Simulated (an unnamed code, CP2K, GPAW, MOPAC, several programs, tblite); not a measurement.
## Many methods on one cell: Na3OBr (Pm-3m)

Na3OBr (Pm-3m) from a database structure, relaxed with r2SCAN in the unnamed code, was computed with several methods. Space group Pm-3m (No. 221), cubic; a = 4.536 Å in the conventional setting, 18.66 Å³ an atom. Na is surrounded by 2 O at 2.27 Å and 4 Br at 3.21 Å; Br is surrounded by 12 Na at 3.21 Å; O is surrounded by 6 Na at 2.27 Å. (Simulation; spin polarisation is off.)

```xyz
5
Lattice="4.5358 0.0000 0.0000 0.0000 4.5358 0.0000 0.0000 0.0000 4.5358" Properties=species:S:1:pos:R:3 pbc="T T T"
Na    0.0000    2.2679    2.2679
Na    2.2679    0.0000    2.2679
Na    2.2679    2.2679    0.0000
Br    0.0000    0.0000    0.0000
O     2.2679    2.2679    2.2679
```

Gaps and times are for a single point on this cell; volume and bulk modulus come from each method's own relaxation or energy curve at fixed shape. Times are rough, from shared hosts (Arm Neoverse N1), and each method has its own mesh and cell size. A dagger marks a closed or tiny gap in a crystal that DFT finds insulating: a failure of the method or a wrong SCF state. The energy curve of GFN1-xTB (tblite) is jagged, so its SCF state, and with it the gap, is in doubt. PM6 (MOPAC), PM7 (MOPAC), GFN1-xTB (tblite), GFN2-xTB (tblite) treat a cluster of cells at its zone centre, which samples few k points: where these miss a band edge, the gap comes out too large for that reason alone. Gaps from k meshes are read at a limited set of points (mesh, symmetry points, PBE's band edges), so each method's own least gap may be somewhat smaller. xTB and the PM methods were fitted mostly to molecules, and can miss a solid's gap by electronvolts. Minimal bases can be far off for gaps. GLLB-SC's gap includes the derivative discontinuity. d marks a direct gap, i an indirect one (no mark: not told apart), a dash a value that wasn't computed or didn't pass its checks.

```
                          method              kind  gap (eV)  own volume (Å³/atom)  bulk modulus (GPa)  atoms computed  processor time
light PBE (260 eV, its own mesh)  light plane-wave    1.99 d                     –                   –               5           1.3 s
                     PM7 (MOPAC)    semi-empirical     13.17                     –                   –              40
                     PM6 (MOPAC)    semi-empirical      9.74                     –                   –              40
               GFN1-xTB (tblite)     tight binding     0.05†                     –                   –              40
                             PBE         semilocal    2.02 d                 19.55                  31               5           5.6 s
               GFN2-xTB (tblite)     tight binding     0.02†                     –                   –              40
                          r2SCAN         semilocal    2.61 d                 18.66                  36               5            15 s
                  PBE/SZV (CP2K)       small basis    0.83 d                     –                   –               5
                 PBE/DZVP (CP2K)       small basis    2.01 d                     –                   –               5
                  GLLB-SC (GPAW)   model potential      5.66                     –                   –               5
```

Against r2SCAN (2.61 eV) and with closed or daggered gaps left aside, the nearest gap at the points sampled is that of PBE (-0.59 eV) and the farthest that of PM7 (MOPAC) (+10.56 eV). r2SCAN is only a yardstick of convenience: semilocal gaps usually lie below measured ones, which GLLB-SC and hybrids aim to mend.

The runs are scalar-relativistic, without spin-orbit coupling.
